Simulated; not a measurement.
Debugging a single point of TaInS2, space group P-6m2 (the DFT code, driven from Python).

`scf_tains2.py`
```python
"""Single point of TaInS2."""

import json

import dft as az
from ase import Atoms


def main() -> None:
    atoms = Atoms(
        ["Ta", "In", "S", "S"],
        scaled_positions=[
            [0.0, 0.0, 0.5],
            [2 / 3, 1 / 3, 0.0],
            [2 / 3, 1 / 3, 0.67589],
            [2 / 3, 1 / 3, 0.32411],
        ],
        cell=[
            [3.31575, 0.0, 0.0],
            [-1.65788, 2.87152, 0.0],
            [0.0, 0.0, 8.83041],
        ],
        pbc=True,
    )
    tains2 = az.Crystal.from_ase(atoms)

    # the calculation
    setup = (
        tains2.calculation()
        .kpoints(7, 7, 3, center="gamma")
        .functional(az.Functional.PBE)
        .basis(550)
        .occupations("cold", width=0.05)
        .compute(bader_charges=True)
    )
    result = setup.run(nproc=4, threads=1, backend="cpu")
    summary = result.report

    print(f"free energy      {summary['free_energy_ev']:.5f} eV")
    print(f"per atom         {summary['free_energy_ev'] / len(result.lattice.sites):.5f} eV")
    print(f"SCF iterations   {summary['n_iterations']}  (converged: {summary['converged']})")

    charges = result.bader_charges()
    for atom in charges.atoms:
        print(f"Bader charge {atom.symbol:2s} {atom.partial_charge_e:+.3f} e")

    keep = ["free_energy_ev", "energy_sigma0_ev", "fermi_energy_ev", "n_iterations", "converged", "magnetization_mub", "n_kpoints"]
    with open("tains2.json", "w") as handle:
        json.dump({key: summary[key] for key in keep}, handle, indent=1)


if __name__ == "__main__":
    main()
```

```console
$ python scf_tains2.py
Traceback (most recent call last):
  File "scf_tains2.py", line 53, in <module>
    main()
    ~~~~^^
  File "scf_tains2.py", line 36, in main
    result = setup.run(nproc=4, threads=1, backend="cpu")
TypeError: Calculation.run() got an unexpected keyword argument 'nproc'
$ echo $?
1
```

Why does it end like this?

The fault: run() has no such keyword. The correction:

```diff
--- before
+++ after
@@ -35,3 +35,3 @@
     )
-    result = setup.run(nproc=4, threads=1, backend="cpu")
+    result = setup.run(threads=1, backend="cpu")
     summary = result.report
```

With that change:

```console
$ python scf_tains2.py
free energy      -17337.73209 eV
per atom         -4334.43302 eV
SCF iterations   7  (converged: True)
Bader charge Ta +1.620 e
Bader charge In +0.353 e
Bader charge S  -0.986 e
Bader charge S  -0.986 e
```

`tains2.json`, as written:
```json
{
 "free_energy_ev": -17337.732089692843,
 "energy_sigma0_ev": -17337.731861158984,
 "fermi_energy_ev": 10.247757334238248,
 "n_iterations": 7,
 "converged": true,
 "magnetization_mub": 0.0,
 "n_kpoints": 16
}
```

Notes:
- Total energies depend on the potentials; only differences at equal settings carry meaning.
- No spin polarisation was allowed.
- For a metal this k-point mesh is coarse: on a finer one energies can move by several to tens of meV an atom and pressures by half a GPa or more, differences at one mesh by less.
- Spin-orbit coupling, which matters for elements this heavy, is left out.
- The structure comes from a database of computed cells and needn't be a stable or known phase.

(Lines on the test bed's own set-up are left out of the output.)

Time and hardware: 4 timed runs behind this (inputs of 4 atoms; 1 unconverged or failed) lasted 0.4 to 27 s of wall time each, on one thread (processor not recorded). Launch command of the longest: `dft run input.yaml --threads 1 --pin off --max-ram 3072MiB --backend cpu --events-out ev --progress --plain --runs-dir out`. The program was a development build.
